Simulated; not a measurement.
# Ba3Nb2CdO9: the band gap up the ladder of functionals

An exercise on one series of results from a longer session: the logs are not shown, and one member is left open.

The runs shown are made with an electronic-structure code. PAW datasets, plane waves. Computed at 0 K without zero-point motion; spin polarisation is off.

## The cell

The cell was relaxed beforehand with r2SCAN.

It is trigonal, P-3m1 (No. 164); conventional cell a = 5.891 Å, c = 7.272 Å, 14.57 Å³ an atom. Ba has 12 O at 2.91–2.95 Å; Ba has 12 O at 2.95–3.03 Å; Nb has 6 O at 1.91–2.10 Å; Cd has 6 O at 2.25 Å; O has 1 Nb at 1.91 Å and 1 Cd at 2.25 Å.

Structure file:

```cif
data_structure
_symmetry_space_group_name_H-M 'P-3m1'
_symmetry_Int_Tables_number 164
_cell_length_a 5.8909
_cell_length_b 5.8909
_cell_length_c 7.2720
_cell_angle_alpha 90.000
_cell_angle_beta 90.000
_cell_angle_gamma 120.000
_cell_volume 218.55
loop_
_atom_site_label
_atom_site_type_symbol
_atom_site_symmetry_multiplicity
_atom_site_Wyckoff_symbol
_atom_site_fract_x
_atom_site_fract_y
_atom_site_fract_z
_atom_site_occupancy
Ba1 Ba 1 a 0.00000 0.00000 0.00000 1
Ba2 Ba 2 d 0.33333 0.66667 0.66753 1
Nb1 Nb 2 d 0.33333 0.66667 0.17002 1
Cd1 Cd 1 b 0.00000 0.00000 0.50000 1
O1 O 6 i 0.17665 0.82335 0.31415 1
O2 O 3 e 0.50000 0.00000 0.00000 1
```

Set-up of the first run:

The input, input.yaml:

```yaml
crystal:
  lattice:
    - [5.8908966787, 0.0, 0.0]
    - [-2.9454483394, 5.1016661748, 0.0]
    - [0.0, 0.0, 7.2719616015]
  atoms:
    - { symbol: Ba, position: [0.0, 0.0, 0.0] }
    - { symbol: Ba, position: [0.3333333333, 0.6666666667, 0.6675309039] }
    - { symbol: Ba, position: [0.6666666667, 0.3333333333, 0.3324690961] }
    - { symbol: Nb, position: [0.3333333333, 0.6666666667, 0.1700225788] }
    - { symbol: Nb, position: [0.6666666667, 0.3333333333, 0.8299774212] }
    - { symbol: Cd, position: [0.0, 0.0, 0.5] }
    - { symbol: O, position: [0.1766494416, 0.8233505584, 0.314147369] }
    - { symbol: O, position: [0.8233505584, 0.1766494416, 0.685852631] }
    - { symbol: O, position: [0.1766494416, 0.3532988832, 0.314147369] }
    - { symbol: O, position: [0.8233505584, 0.6467011168, 0.685852631] }
    - { symbol: O, position: [0.6467011168, 0.8233505584, 0.314147369] }
    - { symbol: O, position: [0.3532988832, 0.1766494416, 0.685852631] }
    - { symbol: O, position: [0.5, 0.0, 0.0] }
    - { symbol: O, position: [0.0, 0.5, 0.0] }
    - { symbol: O, position: [0.5, 0.5, 0.0] }
kpoints:
  mp_grid: { grid: [6, 6, 4] }
  band_path:
    path:
      - [[0.0, 0.0, 0.0], [0.5, -1.309060534073e-16, -7.081970732129e-19], [0.3333333333333, 0.3333333333333, -1.416394146418e-18], [0.0, 0.0, 0.0], [-2.679121818932e-47, 2.947908503404e-35, 0.5], [0.5, -1.312543082417e-16, 0.5], [0.3333333333333, 0.3333333333333, 0.5], [-2.679121818932e-47, 2.947908503404e-35, 0.5]]
      - [[0.5, -1.312543082417e-16, 0.5], [0.5, -1.309060534073e-16, -7.081970732129e-19]]
      - [[0.3333333333333, 0.3333333333333, 0.5], [0.3333333333333, 0.3333333333333, -1.416394146418e-18]]
    npoints: 10
hamiltonian:
  xc: pbe
scf:
  occupations: { method: fermi_dirac, width: 0.02 }
  n_extra_bands: 7
output:
  forces: true
  stress: true
  eigenvalues: true
  write_density: true
  write_potential: true
  elf: true
  volumetric_format: npy
```

Steps of the session up to this table: PBE bands along the symmetry lines; r2SCAN; HSE06 at the same geometry; PBE+SOC at the same geometry; PBE0.

One of the session's tables, all rows but one given; the rest of the session is left out.

| level | gap (eV) |
| --- | --- |
| PBE | 3.09 |
| r2SCAN | 3.50 |
| HSE06 | 4.49 |
| PBE+SOC | 3.06 |
| PBE0 | ? |

Estimate the missing values for PBE0.

The run gave: gap (eV): 5.24. In the column «gap (eV)» it is the highest.

Meshes: PBE 6×6×4, r2SCAN 6×6×4, HSE06 6×6×2, PBE+SOC 6×6×4, PBE0 6×6×2

What this shows: PBE+SOC gives the least gap, 3.06 eV, and PBE0 the largest, 5.24 eV. PBE reaches 69 % of the HSE06 value, and r2SCAN 78 %. PBE0 lies 0.75 eV above HSE06, which differs from it by screening the long-range exchange.

Caveats from the session: Warnings in the runs' records: stress scf threshold loose, stress exchange threshold loose.

Time and hardware: 5 timed runs behind this (inputs of 15 atoms) took 4.4 s to 2.3 min of wall time each (median 7 s), on one NVIDIA H100 GPU, with 2 threads of AMD EPYC 7R13 (Zen 3). For example: r2SCAN single point, 4.4 s; PBE band structure, 4.5 s; HSE06 single point, 2.3 min; PBE0 single point, 2.3 min. Each time covers all that its run computed. The hosts were shared, so the times are rough. The program was a development build.
